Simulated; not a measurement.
The geometry is COD entry 1538374, unchecked; take it as a test cell.

CdInGaS$_{4}$: DFT, PBE, PAW with the program's default frozen-core files, scalar-relativistic.

```yaml
crystal:
  lattice:
    - [3.9150002356, 0.0, 0.0]
    - [-1.9575001178, 3.3904896599, 0.0]
    - [0.0, 0.0, 12.725]
  atoms:
    - { symbol: Cd, position: [0.0, 0.0, 0.537] }
    - { symbol: In, position: [0.3333333333, 0.6666666667, 0.804] }
    - { symbol: Ga, position: [0.3333333333, 0.6666666667, 0.286] }
    - { symbol: S, position: [0.0, 0.0, 0.342] }
    - { symbol: S, position: [0.3333333333, 0.6666666667, 0.102] }
    - { symbol: S, position: [0.6666666667, 0.3333333333, 0.923] }
    - { symbol: S, position: [0.3333333333, 0.6666666667, 0.611] }
kpoints:
  mp_grid: { grid: [6, 6, 2] }
  band_path:
    path:
      - [0.0, 0.0, 0.0]
      - [0.5, 0.0, 0.0]
      - [0.3333333333, 0.3333333333, 0.0]
      - [0.0, 0.0, 0.0]
      - [0.0, 0.0, 0.5]
      - [0.5, 0.0, 0.5]
      - [0.3333333333, 0.3333333333, 0.5]
      - [0.0, 0.0, 0.5]
      - [0.5, 0.0, 0.5]
    npoints: 8
scf:
  occupations: { method: fermi_dirac, width: 0.01 }
hamiltonian:
  xc: pbe
  pseudopotentials: { kind: paw }
output:
  forces: true
  stress: true
  eigenvalues: true
  efg: { contact_densities: true }
  populations: true
  bader: true
  dos: { projected: true, de: 0.2, e_range: [-14, 8] }
```

Output:

```
Cd, In: output.efg is read without spin–orbit coupling, which moves field gradients at and beside such atoms by some per cent and up to a factor of two; PAW files take it under magnetization.noncollinear and magnetization.spin_orbit
Engine: dft
Pseudopotentials: kind: paw
Pseudopotential: Cd, paw, valence charge 20, recommended cutoff 420 eV (normal)
Pseudopotential: In, paw, valence charge 13, recommended cutoff 420 eV (normal)
Pseudopotential: Ga, paw, valence charge 13, recommended cutoff 420 eV (normal)
Pseudopotential: S, paw, valence charge 6, recommended cutoff 420 eV (normal)
Functional definition: PBE
  parameter kappa = 0.804
  parameter beta = 0.06672455060314922
  exchange = pbe_x(kappa = kappa, mu = beta*pi^2/3)
  correlation = pbe_c(beta = beta)
Crystal: 7 atoms, lattice volume = 168.909 Å³
Basis set: ecut = 420 eV, 3319 PW (Γ), exchange–correlation on 54×54×180 points (8 copies of the dense FFT grid, shifted against one another)
Bands: 42, of which v1, the nominal top of the filled ones, is band 35 counted from 1 (34 counted from 0)
Symmetry: 6 space group operations
Space group: P3m1 (ITA 156), of the structure as read, at distance tolerance 5.5e-5 Å
k-points: 14 of 72 (time reversal used)
Non-local potential: Cd, projectors of the file, l = 0: 3, l = 1: 2, l = 2: 2, l = 3: 1
Non-local potential: In, projectors of the file, l = 0: 2, l = 1: 2, l = 2: 2, l = 3: 2
Non-local potential: Ga, projectors of the file, l = 0: 2, l = 1: 2, l = 2: 3, l = 3: 1
Non-local potential: S, projectors of the file, l = 0: 2, l = 1: 2, l = 2: 2
PAW form: soft (Blöchl's): semilocal exchange-correlation on the pseudo side does not see the compensation charge
PAW one-centre angular grid: Cd, 590 points (default); XC on 64 Gauss nodes
PAW one-centre angular grid: In, 590 points (default); XC on 64 Gauss nodes
PAW one-centre angular grid: Ga, 590 points (default); XC on 64 Gauss nodes
PAW one-centre angular grid: S, 110 points (default); XC on 64 Gauss nodes
Initial density: superposition of atomic densities (neutral atoms: chi_scale 0, normalization atom), corrected by the library's trained network
Initial wavefunctions: pseudopotential atomic-orbital guess
Functional: x = pbe(κ = 0.804, μ = 0.2195149727645171), c = pbe(β = 0.06672455060314922)
SCF iter   1: F=—  HF=-21244.688613 eV  |F-HF|=—  |Δ(HF+E_count)|=         —  Δρ=2.47e-3  dr2=4.16e-2  ethr=1.77e-3  ⟨swp⟩=7.5  Hψ=2426  notcnv=0
preconditioner: auto → LDOS  [insulator: Δε(μ)=0.096 eV  Ē_g=12.092 eV  σ=0.010 eV  W_gap=0.53  n_scr=38 (ndim 8)  ℏωp=22.5 eV  f_vac=0.025  D(μ)=11.86/eV (n_scr^D=134)  ε∞_Penn≈4.5  β→1.0]
SCF iter   2: F=—  HF=-21244.689481 eV  |F-HF|=—  |Δ(HF+E_count)|=   8.68e-4  Δρ=9.13e-4  dr2=3.71e-3  ethr=5.94e-5  ⟨swp⟩=2.6  Hψ=1053  notcnv=0  defer=23
SCF iter   3: F=—  HF=-21244.689294 eV  |F-HF|=—  |Δ(HF+E_count)|=   1.87e-4  Δρ=5.86e-4  dr2=1.29e-3  ethr=5.30e-6  ⟨swp⟩=2.2  Hψ=922  notcnv=0  defer=23
SCF iter   4: F=—  HF=-21244.689036 eV  |F-HF|=—  |Δ(HF+E_count)|=   2.58e-4  Δρ=1.42e-4  dr2=1.98e-4  ethr=1.85e-6  ⟨swp⟩=2.0  Hψ=841  notcnv=0  defer=23
SCF iter   5: F=—  HF=-21244.689043 eV  |F-HF|=—  |Δ(HF+E_count)|=   6.59e-6  Δρ=9.06e-5  dr2=4.94e-5  ethr=2.83e-7  ⟨swp⟩=2.7  Hψ=1014  notcnv=0  defer=23
SCF iter   6: F=—  HF=-21244.689065 eV  |F-HF|=—  |Δ(HF+E_count)|=   2.22e-5  Δρ=3.32e-5  dr2=1.32e-5  ethr=7.05e-8  ⟨swp⟩=2.1  Hψ=934  notcnv=0  defer=23
SCF iter   7: F=—  HF=-21244.689064 eV  |F-HF|=—  |Δ(HF+E_count)|=   9.58e-7  Δρ=1.19e-5  dr2=6.28e-7  ethr=1.89e-8  ⟨swp⟩=2.0  Hψ=647  notcnv=0  defer=23
SCF iter   8: F=—  HF=-21244.689064 eV  |F-HF|=—  |Δ(HF+E_count)|=   4.36e-8  Δρ=6.35e-6  dr2=2.25e-7  ethr=1.43e-10  ⟨swp⟩=9.0  Hψ=2488  notcnv=0
SCF iter   9: F=-21244.689064 eV  HF=-21244.689064 eV  |F-HF|=2.56e-8  |Δ(HF+E_count)|=   4.43e-8  Δρ=3.29e-6  dr2=4.22e-8  ethr=1.43e-10  ⟨swp⟩=4.6  Hψ=2064  notcnv=0
SCF 1 converged in 9 iterations: F = -21244.689064 eV  dr2 = 4.22e-8
  greatest PAW one-centre occupation: 1.000 electrons in one spin orbital (limit 2), on the Cd atom at site 0 (counted from 0), in its partial waves of l = 0
NSCF: frozen V_eff on 65 k-points
SCF converged after 9 iterations
Free energy (F): -21244.689064 eV
Harris-Foulkes:  -21244.689064 eV  (|F-HF|=2.56e-8)
Internal energy: -21244.685509 eV  (E = F + TS)
E sigma→0 (E₀):  -21244.687287 eV
Entropy (-TS):   -0.003555 eV (-0.508 meV/atom)
Fermi energy:    7.389836 eV
--- Per-component energies (eV) ---
  E_band       = -699.946324
  E_kinetic    = 1284.754359
  E_local      = -9899.560342  (includes V_loc(G=0)·N_el)
  E_nonlocal   = 942.061823
  E_hartree    = 4486.373294
  E_xc         = -846.042431
  E_vxc        = -723.921560  (∫ρ·V_xc dr)
  E_paw        = -12629.193954  (= ΣΔE_a)
  E_vpaw       = -1276.031085  (= ΣTr[D̂ρ^β])
  E_aug_tail   = -0.000058  (compensation charges beyond the density's cutoff)
  E_ewald      = -4583.078201
  E_smearing   = -0.003555  (= −TS)
  E_closure    = 0.000000  (closes the sum)
  Σ components = -21244.689064   (vs F -21244.689064, Δ=0.00e0)
--- Forces (eV/Å), atoms counted from 1 ---
  atom   1  Cd     0.00000000     0.00000000    -0.29460311
  atom   2  In    -0.00000000     0.00000000     3.02784927
  atom   3  Ga     0.00000000    -0.00000000    -3.03160425
  atom   4  S      0.00000000     0.00000000     0.70432589
  atom   5  S      0.00000000     0.00000000     1.60506074
  atom   6  S      0.00000000    -0.00000000    -1.93483408
  atom   7  S      0.00000000     0.00000000    -0.07633505
  max |Σ_I F_I| component: 1.41e-4 eV/Å
--- Stress (GPa, compression-positive) ---
        3.809609       0.000000       0.000000
        0.000000       3.809609       0.000000
       -0.000000       0.000000      -1.233656
  P = ⅓ Tr σ = 2.1285 GPa (21.285 kbar)
--- PAW observables at the nuclei: V_zz in 10²¹ V/m², potentials from the cell's mean, atoms counted from 1 ---
  atom   1  Cd V_zz =    -2.012688   η = 0.0000   by run symmetry: allowed
            electrostatic potential = -7702.451038 V   contact ρ = 1035910.792958 e/Å³
  atom   2  In V_zz =    -4.277954   η = 0.0000   by run symmetry: allowed
            electrostatic potential = -7934.730713 V   contact ρ = 1133013.966395 e/Å³
  atom   3  Ga V_zz =    -5.967989   η = 0.0000   by run symmetry: allowed
            electrostatic potential = -4128.990270 V   contact ρ = 187423.389389 e/Å³
  atom   4  S  V_zz =    -3.782188   η = 0.0000   by run symmetry: allowed
            electrostatic potential = -1631.722979 V   contact ρ = 19770.777444 e/Å³
  atom   5  S  V_zz =   +14.184990   η = 0.0000   by run symmetry: allowed
            electrostatic potential = -1634.092808 V   contact ρ = 19774.759807 e/Å³
  atom   6  S  V_zz =    +6.382630   η = 0.0000   by run symmetry: allowed
            electrostatic potential = -1632.645032 V   contact ρ = 19777.756675 e/Å³
  atom   7  S  V_zz =    +4.298218   η = 0.0000   by run symmetry: allowed
            electrostatic potential = -1631.948752 V   contact ρ = 19767.266060 e/Å³
--- Band table (eV; the first three rows and the last of 14) ---
  k-point 0: bands = ["-96.6257", "-57.7047", "-57.7047", "-57.6901", "-8.7565", "-8.5621", "-8.5578", "-8.5578", "-8.4006", "-8.4006", "-7.9677", "-7.9677", "-7.9539", "-7.9172", "-7.9172", "-7.4179", "-5.9598", "-4.0623", "-3.1167", "-3.1167", "-2.8690", "-2.6042", "-2.6042", "-0.1978", "1.7746", "2.9521", "3.2292", "3.2292", "4.4334", "4.4334", "5.1210", "5.6141", "5.6141", "6.1656", "7.2471", "7.4599", "7.4599", "8.5157", "10.3388", "10.3388", "10.6307", "11.0131"]
  k-point 1: bands = ["-96.6257", "-57.7047", "-57.7047", "-57.6901", "-8.7568", "-8.5611", "-8.5578", "-8.5578", "-8.4006", "-8.4006", "-7.9678", "-7.9678", "-7.9549", "-7.9172", "-7.9172", "-7.4189", "-5.9563", "-4.0562", "-3.1167", "-3.1167", "-2.9012", "-2.6042", "-2.6042", "-0.0161", "1.3064", "3.2294", "3.2294", "3.7475", "4.3628", "4.4322", "4.4322", "5.6162", "5.6162", "6.4284", "7.4321", "7.4580", "7.4580", "8.3125", "10.3402", "10.3402", "10.5467", "11.2061"]
  k-point 2: bands = ["-96.6257", "-57.7050", "-57.7048", "-57.6901", "-8.8041", "-8.5459", "-8.5237", "-8.5171", "-8.4108", "-8.4017", "-8.0116", "-7.9562", "-7.9275", "-7.9112", "-7.7544", "-7.3412", "-5.7519", "-3.9963", "-3.0578", "-3.0516", "-2.8285", "-2.6081", "-2.5991", "-0.0066", "1.3482", "2.1102", "2.9403", "3.0193", "3.6571", "4.1499", "4.3976", "5.3924", "5.6414", "6.5617", "7.2894", "7.4034", "7.9496", "8.9625", "10.0155", "10.2902", "10.9669", "11.0221"]
  k-point 13: bands = ["-96.6256", "-57.7056", "-57.7054", "-57.6900", "-8.8898", "-8.5118", "-8.4613", "-8.4207", "-8.4176", "-8.4021", "-8.1210", "-7.9740", "-7.9116", "-7.8983", "-7.0864", "-6.8347", "-4.8606", "-3.8688", "-2.9705", "-2.7223", "-2.6553", "-2.6333", "-2.1238", "-0.7455", "0.4381", "0.9386", "1.1036", "2.1355", "2.7519", "2.8705", "3.4857", "4.0877", "4.6898", "6.2228", "6.5056", "8.1930", "8.5736", "9.1565", "9.6474", "10.4113", "10.7470", "11.1845"]
--- Löwdin populations: 7 sites ---
  site symbol       q [e]
     0     Cd     18.7192
     1     In     12.6840
     2     Ga     12.8293
     3      S      6.2325
     4      S      6.2264
     5      S      6.0914
     6      S      6.8194
  spilling = 0.005684 (of n_electrons = 70.000000)
--- Bader charges: 7 sites ---
  site symbol  charge [e]  shift [e]
     0     Cd      0.7990     0.0043
     1     In      0.9698     0.0014
     2     Ga      1.0468     0.0020
     3      S     -0.8437     0.0005
     4      S     -0.5144     0.0005
     5      S     -0.6037     0.0008
     6      S     -0.8539     0.0039
  estimated error of the sums over rays = 4.0e-4 e
```

populations.tsv:

```
# site	symbol	l	j	q
# orbitals = lowdin
# n_electrons = 70.000000
# spilling = 0.005684
0	Cd	0_4S	-	1.994138
0	Cd	0_5S	-	0.760566
0	Cd	1_4P	-	5.998230
0	Cd	2_4D	-	9.966289
1	In	0_5S	-	1.167650
1	In	1_5P	-	1.527142
1	In	2_4D	-	9.989179
2	Ga	0_4S	-	1.184926
2	Ga	1_4P	-	1.654183
2	Ga	2_3D	-	9.990176
3	S	0_3S	-	1.661570
3	S	1_3P	-	4.570896
4	S	0_3S	-	1.841334
4	S	1_3P	-	4.385071
5	S	0_3S	-	1.819035
5	S	1_3P	-	4.272396
6	S	0_3S	-	1.777727
6	S	1_3P	-	5.041641
```

bader_charges.tsv:

```
# site	symbol	x_ang	y_ang	z_ang	partial_charge_e	electrons	volume_ang3	relative_density_drop	shared_charge_e	partial_wave_shift_e
# quadrature_error_electrons = 4.0e-4
0	Cd	0.0000	0.0000	6.8333	0.79898	47.20102	19.64	-	0.79898	0.00430
1	In	0.0000	2.2603	10.2309	0.96981	48.03019	23.08	-	0.96981	0.00144
2	Ga	0.0000	2.2603	3.6393	1.04684	29.95316	15.32	-	1.04684	0.00199
3	S	0.0000	0.0000	4.3520	-0.84368	16.84368	25.84	-	-0.84368	0.00050
4	S	0.0000	2.2603	1.2980	-0.51438	16.51438	32.14	-	-0.51438	0.00047
5	S	1.9575	1.1302	11.7452	-0.60371	16.60371	27.49	-	-0.60371	0.00080
6	S	0.0000	2.2603	7.7750	-0.85385	16.85385	25.40	-	-0.85385	0.00392
```

Timing: the run behind this (7 atoms in its input) took 16 s on 4 threads (processor not recorded). The program was a development build.
